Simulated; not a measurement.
Input and command of a calculation (plane waves; scalar-relativistic PAW potentials unless the input names others):

```yaml
crystal:
  lattice:
    - [4.2870947003, 0.170078936, -0.170078936]
    - [0.170078936, 4.2870947003, 0.170078936]
    - [-0.170078936, 0.170078936, 4.2870947003]
  atoms:
    - { symbol: Ba, position: [0.0, 0.0, 0.0] }
    - { symbol: Cd, position: [0.5, 0.5, 0.5] }
basis:
  ecutwfc: 420
kpoints:
  mp_grid: { grid: [9, 8, 10] }
hamiltonian:
  xc: pbe
scf:
  occupations: { method: gaussian, width: 0.1 }
  max_iter: 80
output:
  forces: true
  eigenvalues: true
  stress: true
```

```bash
dft run input.yaml --threads 1 --pin off --max-ram 1331MiB --backend cpu --events-out ev --progress --plain --runs-dir out
```

Abridged log:
```
Pseudopotentials: kind: paw
Pseudopotential: Ba, paw, valence charge 10, recommended cutoff 420 eV (normal)
Pseudopotential: Cd, paw, valence charge 20, recommended cutoff 420 eV (normal)
Functional definition: PBE
Crystal: 2 atoms, lattice volume = 78.411 Å³
Basis set: ecut = 420 eV, 1543 PW (Γ), exchange–correlation on 60×60×60 points (8 copies of the dense FFT grid, shifted against one another)
Bands: 19, of which v1, the nominal top of the filled ones, is band 15 counted from 1 (14 counted from 0)
Symmetry: 2 space group operations
k-points: 362 of 720
Initial density: superposition of atomic densities (neutral atoms: chi_scale 0, normalization atom), corrected by the library's trained network
Initial wavefunctions: pseudopotential atomic-orbital guess
Functional: x = pbe(κ = 0.804, μ = 0.21951497), c = pbe(β = 0.06672455)
SCF iter   1: F=—  HF=-14204.582164 eV  |F-HF|=—  |Δ(HF+E_count)|=         —  Δρ=1.28e-3  dr2=2.99e-3  ethr=1.77e-3  ⟨swp⟩=7.4  Hψ=39430  notcnv=0
SCF iter   2: F=—  HF=-14204.581385 eV  |F-HF|=—  |Δ(HF+E_count)|=   7.79e-4  Δρ=7.47e-4  dr2=1.13e-3  ethr=9.96e-6  ⟨swp⟩=3.0  Hψ=15633  notcnv=0
SCF iter   3: F=—  HF=-14204.581139 eV  |F-HF|=—  |Δ(HF+E_count)|=   2.46e-4  Δρ=3.26e-4  dr2=2.05e-4  ethr=3.77e-6  ⟨swp⟩=2.0  Hψ=10104  notcnv=0
SCF iter   4: F=—  HF=-14204.581079 eV  |F-HF|=—  |Δ(HF+E_count)|=   6.01e-5  Δρ=7.65e-5  dr2=7.23e-6  ethr=6.83e-7  ⟨swp⟩=2.0  Hψ=10166  notcnv=0
SCF iter   5: F=—  HF=-14204.581096 eV  |F-HF|=—  |Δ(HF+E_count)|=   1.69e-5  Δρ=2.54e-5  dr2=4.06e-7  ethr=2.41e-8  ⟨swp⟩=2.0  Hψ=12225  notcnv=0
SCF iter   6: F=-14204.581096 eV  HF=-14204.581096 eV  |F-HF|=7.84e-9  |Δ(HF+E_count)|=   1.58e-7  Δρ=5.25e-6  dr2=3.25e-8  ethr=3.33e-10  ⟨swp⟩=7.8  Hψ=37589  notcnv=0
SCF 1 converged in 6 iterations: F = -14204.581096 eV  dr2 = 3.25e-8
SCF converged after 6 iterations
Free energy (F): -14204.581096 eV
Harris-Foulkes:  -14204.581096 eV  (|F-HF|=7.84e-9)
Internal energy: -14204.573504 eV  (E = F + TS)
E sigma→0 (E₀):  -14204.577300 eV
Entropy (-TS):   -0.007593 eV (-3.796 meV/atom)
Fermi energy:    8.595463 eV
--- Forces (eV/Å), atoms counted from 1 ---
  atom   1  Ba     0.00000000     0.00000000     0.00000000
  atom   2  Cd     0.00000000     0.00000000     0.00000000
--- Stress (GPa, compression-positive) ---
        0.004555      -1.566724       1.606726
       -1.566724       0.108922      -1.587052
        1.606726      -1.587052       0.252952
  P = ⅓ Tr σ = 0.1221 GPa (1.221 kbar)
```

Find the fault.

The fault is a mesh that breaks the symmetry (kpoints.mp_grid.grid: [9, 9, 9] → [9, 8, 10], the first being the value of the sound run). Setting it back cures it. The log, from which this was withheld above, says: «Warning: crystal.symmetry: narrowed to the stabiliser of the k-point mesh — unitary ops 12 → 2; excluded 10 operations that carry a point of the 9×8×10 mesh (shift [0, 0, 0]) off the mesh (the run samples exactly the mesh kpoints.mp_grid names, as under crystal.symmetry.detect: false, and its converged state has the mesh's symmetry, not the crystal's; ε∞ …» The run converged all the same, with an energy at zero smearing 3.25 meV/atom above the reference's, pressure 0.12 GPa, largest force 0.000 eV/Å, no gap on the mesh, so convergence alone doesn't show that an input is right. A reference run from the same start on usual settings converged with pressure 0.05 GPa, largest force 0.000 eV/Å, no gap on the mesh.

Time and hardware: of two timed runs behind this (inputs of 2 atoms), the shorter took 3.6 s of wall time and the longer 14 s, on one thread (processor not recorded). Among them: PBE single point, 3.6 s. The program was a development build.
